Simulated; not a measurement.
# NdSb (Fm-3m) in the unnamed code: settings compared, part 2 of 2

The unnamed code. Earlier steps stand in the parts before.

**4. Band structure, PBE, collinear spin, ferromagnetic start**

The input, input.yaml:

```yaml
crystal:
  lattice:
    - [0.0, 3.169, 3.169]
    - [3.169, 0.0, 3.169]
    - [3.169, 3.169, 0.0]
  atoms:
    - { symbol: Nd, position: [0.0, 0.0, 0.0], spin: 3.0 }
    - { symbol: Sb, position: [0.5, 0.5, 0.5] }
hamiltonian:
  xc: pbe
  pseudopotentials: { kind: paw, source: jth }
magnetization:
  spin_polarized: true
kpoints:
  mp_grid: { grid: [7, 7, 7] }
  band_path:
    path:
      - [[0.0, 0.0, 0.0], [0.5, 0.0, 0.5], [0.5, 0.25, 0.75], [0.375, 0.375, 0.75], [0.0, 0.0, 0.0], [0.5, 0.5, 0.5], [0.625, 0.25, 0.625], [0.5, 0.25, 0.75], [0.5, 0.5, 0.5], [0.375, 0.375, 0.75]]
      - [[0.625, 0.25, 0.625], [0.5, 0.0, 0.5]]
    npoints: 14
scf:
  occupations: { method: fermi_dirac, width: 0.05 }
  n_extra_bands: 6
output:
  forces: true
  stress: true
  eigenvalues: true
  fatbands: false
  write_density: true
  write_potential: true
  elf: true
  volumetric_format: npy
```

Potentials or basis: JTH PAW.

Started as:

```
$ dft run input.yaml --threads 2 --pin off --max-ram 5120MiB --backend cpu --events-out ev --progress --plain --runs-dir out
```

The program printed:

```text
Warning: the checks of this Nd dataset prove no rule for summing its radial tables, as where they were carried onto another mesh than they were made on, and Gregory's rule is taken, under which a leading mesh point left out moves its sums only by what lay on the interval it spanned. That does not make them correct, and they differ from Quantum ESPRESSO's on this file; a re-export a fraction of a mesh step off can move them. hamiltonian.pseudopotentials.radial_quadrature: simpson_from_first_knot sums it by `pw.x`'s rule; on a PAW file no value gives `pw.x`'s numbers. What more to know: hamiltonian.pseudopotentials.radial_quadrature, in the input reference
Warning: the checks of this Sb dataset prove no rule for summing its radial tables, as where they were carried onto another mesh than they were made on, and Gregory's rule is taken, under which a leading mesh point left out moves its sums only by what lay on the interval it spanned. That does not make them correct, and they differ from Quantum ESPRESSO's on this file; a re-export a fraction of a mesh step off can move them. hamiltonian.pseudopotentials.radial_quadrature: simpson_from_first_knot sums it by `pw.x`'s rule; on a PAW file no value gives `pw.x`'s numbers. What more to know: hamiltonian.pseudopotentials.radial_quadrature, in the input reference
Warning: RAYON_NUM_THREADS=2 ignored (pool sized by the plan → 2); use --threads N
[... 113 lines left out ...]
  k-point 0 ↑: bands = ["-26.8474", "-17.1405", "-17.1405", "-17.1126", "-17.1126", "-17.1126", "-7.9311", "-7.9311", "-7.9311", "1.3836", "9.7907", "9.7907", "9.7907", "10.2556", "10.2556", "10.2556", "10.8455", "11.9304", "11.9304", "11.9304", "12.3409"]
  k-point 1 ↑: bands = ["-26.8454", "-17.1410", "-17.1410", "-17.1125", "-17.1122", "-17.1122", "-7.9766", "-7.9309", "-7.9309", "1.6016", "9.5334", "9.7350", "9.7350", "10.0072", "10.1089", "10.1089", "10.8173", "11.1145", "11.2518", "11.2518", "12.2996"]
  k-point 2 ↑: bands = ["-26.8410", "-17.1424", "-17.1424", "-17.1122", "-17.1113", "-17.1113", "-8.0757", "-7.9303", "-7.9303", "2.1539", "8.2662", "9.4086", "9.4086", "9.8746", "9.8746", "9.9079", "10.7137", "10.8319", "10.8319", "10.9485", "13.0019"]
  k-point 23 ↓: bands = ["-25.4270", "-17.1580", "-17.1530", "-17.1286", "-17.1275", "-17.1256", "-7.0309", "-7.0305", "-6.9401", "2.4348", "8.5395", "9.0004", "9.3186", "11.9284", "12.0695", "12.1503", "12.1804", "12.6501", "12.6683", "12.9245", "13.4790"]
```

rho_z.tsv:

```text
# z_ang	rho[e/angstrom^3]	rho_spin[e/angstrom^3]
# format = dft-planar-average/11
# lattice	0.000000000	3.169000000	3.169000000
# lattice	3.169000000	0.000000000	3.169000000
# lattice	3.169000000	3.169000000	0.000000000
# sites	2
# site	60	0.000000000	0.000000000	0.000000000
# site	51	3.169000000	3.169000000	3.169000000
0.000000	5.875684e-1	1.766029e-1
0.062245	5.849954e-1	1.749901e-1
0.124490	5.774040e-1	1.702841e-1
0.186735	5.651639e-1	1.628613e-1
0.248980	5.488333e-1	1.532779e-1
0.311225	5.290849e-1	1.421794e-1
[... 64 lines left out ...]
4.357153	5.774040e-1	1.702841e-1
4.419398	5.849954e-1	1.749901e-1
```

Run time: 1.9 min. Hardware: 2 threads of Arm Neoverse V1, shared host; peak memory 2 GiB.

What came out:

```
Free energy            : -13787.7435 eV
Pressure               : 2.0 GPa
Band gap on the k mesh : none (metal or under the smearing width)
Net moment             : 3.06 μB per cell
Absolute moment        : 3.29 μB per cell
Site moments           : Nd +3.12; Sb -0.09 μB
```

Levels at the corners of the path, in eV from the Fermi level:
Spin up:
| point | band 14 | band 15 | band 16 | band 17 | band 18 | band 19 |
| --- | --- | --- | --- | --- | --- | --- |
| Γ | -0.24 | -0.24 | -0.24 | 0.35 | 1.44 | 1.44 |
| X | -0.68 | -0.34 | -0.13 | 0.08 | 0.21 | 0.50 |
| W | -0.67 | -0.66 | -0.47 | 0.18 | 0.21 | 0.27 |
| K | -0.68 | -0.64 | -0.38 | 0.20 | 0.22 | 0.30 |
| Γ | -0.24 | -0.24 | -0.24 | 0.35 | 1.44 | 1.44 |
| L | -0.68 | -0.68 | -0.60 | 0.19 | 0.24 | 0.24 |
| U | -0.68 | -0.64 | -0.38 | 0.20 | 0.22 | 0.30 |
| W | -0.67 | -0.66 | -0.47 | 0.18 | 0.21 | 0.27 |
| L | -0.68 | -0.68 | -0.60 | 0.19 | 0.24 | 0.24 |
| K | -0.68 | -0.64 | -0.38 | 0.20 | 0.22 | 0.30 |
| U | -0.68 | -0.64 | -0.38 | 0.20 | 0.22 | 0.30 |
| X | -0.68 | -0.34 | -0.13 | 0.08 | 0.21 | 0.50 |
Spin down:
```tsv
point	band 9	band 10	band 11	band 12	band 13	band 14	band 15	band 16	band 17	band 18
Γ	-17.37	-9.14	0.30	0.30	0.30	1.48	1.77	1.77	1.77	2.28
X	-17.45	-8.37	-1.67	-0.23	-0.19	0.10	1.60	1.67	1.69	1.90
W	-17.46	-8.08	-1.68	-1.43	-1.42	1.48	1.57	1.67	1.69	2.07
K	-17.42	-8.10	-1.85	-1.58	-0.85	1.26	1.57	1.65	1.69	1.90
Γ	-17.37	-9.14	0.30	0.30	0.30	1.48	1.77	1.77	1.77	2.28
L	-17.37	-7.69	-3.34	-1.43	-1.43	1.44	1.64	1.64	1.70	2.26
U	-17.42	-8.10	-1.85	-1.58	-0.85	1.26	1.57	1.65	1.69	1.90
W	-17.46	-8.08	-1.68	-1.43	-1.42	1.48	1.57	1.67	1.69	2.07
L	-17.37	-7.69	-3.34	-1.43	-1.43	1.44	1.64	1.64	1.70	2.26
K	-17.42	-8.10	-1.85	-1.58	-0.85	1.26	1.57	1.65	1.69	1.90
U	-17.42	-8.10	-1.85	-1.58	-0.85	1.26	1.57	1.65	1.69	1.90
X	-17.45	-8.37	-1.67	-0.23	-0.19	0.10	1.60	1.67	1.69	1.90
```

Caveat: the magnetic or orbital state may not be the lowest; spin-orbit coupling is left out, which moves the levels of the heavy elements; without U or exact exchange the f levels are misplaced, which can close gaps and shift moments and volumes. The state reached can hang on the start; a lower one may exist.
